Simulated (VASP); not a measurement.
# Be (P6_3/mmc) in VASP: notebook, part 2 of 2

VASP 6.6.1.

### Step 4. Optical spectrum, vdW-DF

File INCAR:

```
AGGAC = 0.0
ALGO = Normal
CSHIFT = 0.1
EDIFF = 1E-7
ENCUT = 520
GGA = RE
ISIF = 2
ISMEAR = 1
LASPH = True
LCHARG = False
LOPTICS = True
LREAL = False
LUSE_VDW = True
LWAVE = False
NBANDS = 34
NEDOS = 2000
NELM = 80
PREC = Accurate
SIGMA = 0.2
```

File KPOINTS:

```
k-points
0
Gamma
  13 13 8
```

File POSCAR:

```
Be
1.0
    2.2853000000      0.0000000000      0.0000000000
   -1.1426500000      1.9791278553      0.0000000000
    0.0000000000      0.0000000000      3.5842000000
Be
2
Cartesian
    1.1426500001      0.6597092850      2.6881500000
   -0.0000000001      1.3194185703      0.8960500000
```

Potentials or basis: VASP PAW PBE potentials, release 64 (Be).

Started as:

```console
> cat potpaw_PBE.64/Be/POTCAR > POTCAR
> mpirun -np 1 vasp_std > vasp.out
```

OUTCAR:

```text
EDIFF = 1E-7
   ENCUT = 520
   GGA = RE
   ISIF = 2
   ISMEAR = 1
   LASPH = True
   LREAL = False
   NELM = 80
   PREC = Accurate

 ion  position               nearest neighbor table
   1  0.667  0.333  0.750-   2 2.23   2 2.23   2 2.23   2 2.23   2 2.23   2 2.23
   2  0.333  0.667  0.250-   1 2.23   1 2.23   1 2.23   1 2.23   1 2.23   1 2.23
[... 760 lines left out ...]
     3.54567     1.47973     1.47973     9.70240     0.00000    -0.00000    -0.00000
     4.72756    -2.50950    -2.50950     0.63906     0.00000     0.00000     0.00000
     5.90945    -6.37070    -6.37070    -6.11630    -0.00000    -0.00000     0.00000
[... 92 lines left out ...]
   115.82527     0.97771     0.97771     0.97566    -0.00000    -0.00000     0.00000
   117.00716     0.97817     0.97817     0.97616    -0.00000    -0.00000     0.00000

  frequency dependent IMAGINARY DIELECTRIC FUNCTION (independent particle, no local field effects) current-current
     E(ev)      X         Y         Z        XY        YZ        ZX
  --------------------------------------------------------------------------------------------------------------
     0.00000   -31.80570   -31.80570   -39.35545    -0.00000     0.00000     0.00000
     1.18189    22.07721    22.07721    15.45947     0.00000     0.00000     0.00000
     2.36378    12.21027    12.21027     7.98589     0.00000     0.00000     0.00000
     3.54567    14.32498    14.32498    15.13586     0.00000    -0.00000     0.00000
     4.72756    17.96674    17.96674    14.93941    -0.00000    -0.00000     0.00000
     5.90945     4.18759     4.18759     6.39676    -0.00000     0.00000     0.00000
[... 92 lines left out ...]
   115.82527     0.00000     0.00000     0.00000    -0.00000    -0.00000     0.00000
   117.00716     0.00000     0.00000     0.00000    -0.00000    -0.00000     0.00000

  frequency dependent      REAL DIELECTRIC FUNCTION (independent particle, no local field effects) current-current
     E(ev)        X           Y           Z          XY          YZ          ZX
  --------------------------------------------------------------------------------------------------------------
     0.00000    27.75466    27.75466    57.39994     0.00000     0.00000     0.00000
     1.18189    24.56836    24.56836    45.31391     0.00000     0.00000     0.00000
     2.36378    22.51161    22.51161    12.20117     0.00000    -0.00000     0.00000
     3.54567     0.64766     0.64766     8.88769     0.00000     0.00000     0.00000
     4.72756    -3.36193    -3.36193    -0.05605    -0.00000    -0.00000    -0.00000
     5.90945    -6.52457    -6.52457    -6.34101     0.00000     0.00000    -0.00000
[... 92 lines left out ...]
   115.82527     0.97766     0.97766     0.97562    -0.00000     0.00000    -0.00000
   117.00716     0.97812     0.97812     0.97613    -0.00000     0.00000    -0.00000
```

OSZICAR:

```text
N       E                     dE             d eps       ncg     rms          rms(c)
DAV:   1     0.941119091014E+01    0.94112E+01   -0.14366E+03  7148   0.966E+01
DAV:   2    -0.548838847948E+01   -0.14900E+02   -0.13988E+02  8556   0.329E+01
DAV:   3    -0.574468608322E+01   -0.25630E+00   -0.25520E+00  8618   0.364E+00
DAV:   4    -0.574482806436E+01   -0.14198E-03   -0.14197E-03  8386   0.790E-02
DAV:   5    -0.574482811481E+01   -0.50446E-07   -0.49995E-07  8522   0.173E-03    0.118E+00
DAV:   6    -0.569724553910E+01    0.47583E-01   -0.16666E-03  8360   0.209E-01    0.731E-01
DAV:   7    -0.568146181556E+01    0.15784E-01   -0.28811E-03  7992   0.243E-01    0.531E-02
DAV:   8    -0.568135627865E+01    0.10554E-03   -0.54438E-05  8534   0.224E-02    0.241E-02
DAV:   9    -0.568133684899E+01    0.19430E-04   -0.11759E-05  8302   0.124E-02    0.239E-03
DAV:  10    -0.568133444235E+01    0.24066E-05   -0.14951E-07  8356   0.164E-03    0.597E-04
DAV:  11    -0.568133379438E+01    0.64797E-06   -0.19572E-08  8370   0.574E-04    0.112E-04
DAV:  12    -0.568133386318E+01   -0.68796E-07   -0.85808E-10  4252   0.106E-04
   1 F= -.56813339E+01 E0= -.56814714E+01  d E =0.412664E-03
 imaginary and real dielectric function
```

Wall time 49 s (1 thread of Intel Xeon Platinum 8488C (Sapphire Rapids), shared host); peak memory 0.26 GiB.

Results:

```
Free energy            : -5.6813 eV
Pressure               : 0.0 GPa
Band gap on the k mesh : none (metal or under the smearing width)
```

Levels at points of the mesh, in eV from the Fermi level:
```tsv
k point	band 1	band 2	band 3	band 4	band 5
(0.00, 0.00, 0.00)	-11.04	-4.14	1.26	15.71	15.71
(0.00, 0.00, 0.50)	-8.89	-8.89	10.77	10.77	17.35
```

Dielectric function (mean over the directions given):
| energy (eV) | real part | imaginary part |
| --- | --- | --- |
| 0.30 | 27.30 | -25.05 |
| 0.95 | 31.28 | 2.01 |
| 1.60 | 14.90 | 18.53 |
| 2.30 | 16.61 | 9.89 |
| 2.95 | -1.74 | 18.81 |
| 3.66 | 5.13 | 14.08 |
| 4.31 | -5.62 | 18.40 |
| 5.02 | -6.61 | 14.67 |
| 5.67 | -8.20 | 7.68 |
| 6.38 | -4.35 | 5.95 |
| 7.03 | -4.85 | 4.60 |
| 7.74 | -3.80 | 3.47 |
| 8.39 | -2.43 | 2.64 |
| 9.10 | -2.80 | 1.12 |
| 9.75 | -1.72 | 1.34 |
| 10.46 | -2.06 | 1.66 |
| 11.11 | -1.52 | 0.70 |
| 11.82 | -0.93 | 0.71 |
| 12.47 | -0.95 | 0.73 |
| 13.18 | -0.53 | 0.41 |
| 13.83 | -0.38 | 0.56 |
| 14.54 | -0.36 | 0.48 |
| 15.19 | -0.33 | 0.50 |
| 15.90 | -0.09 | 0.33 |
| 16.55 | -0.07 | 0.36 |
| 17.26 | 0.04 | 0.32 |
| 17.91 | 0.11 | 0.30 |
| 18.61 | 0.17 | 0.28 |
| 19.26 | 0.17 | 0.30 |
| 19.97 | 0.19 | 0.21 |

Caveat: spectra need much finer meshes, so this one isn't converged; independent-particle spectra lack excitons; the intraband (Drude) part of a metal's response may be missing; the PAW data sets were made with another functional, which shifts forces and pressure a little.

### Step 5. Overview

| task | level | potentials or basis | cell | k mesh | cutoff (eV) | smearing | monkhorst-Pack mesh | other keys | gap on the mesh (eV) | pressure (GPa) |
| --- | --- | --- | --- | --- | --- | --- | --- | --- | --- | --- |
| phonons | BEEF-vdW | VASP PAW PBE potentials, release 64 (Be) | relaxed | 10 × 10 × 6 | 600 | methfessel-paxton 0.1 eV | yes | shifted = yes | - | - |
| core levels | PBEsol | VASP PAW PBE potentials, release 64 (Be_sv) | volume scaled by 1.04 | 13 × 13 × 8 | 520 | methfessel-paxton 0.1 eV | - | - | none | -7.9 |
| optical spectrum | vdW-DF | VASP PAW PBE potentials, release 64 (Be) | as given | 13 × 13 × 8 | 520 | methfessel-paxton 0.2 eV | - | - | none | 0.0 |

Alike in all rows: no spin polarisation.

Caveats: the PAW data sets were made with another functional, which shifts forces and pressure a little; spectra need much finer meshes, so this one isn't converged (some runs); independent-particle spectra lack excitons (some runs); the intraband (Drude) part of a metal's response may be missing (some runs).

Total energies depend on the potentials used, so only differences within one code and one set of settings carry meaning.
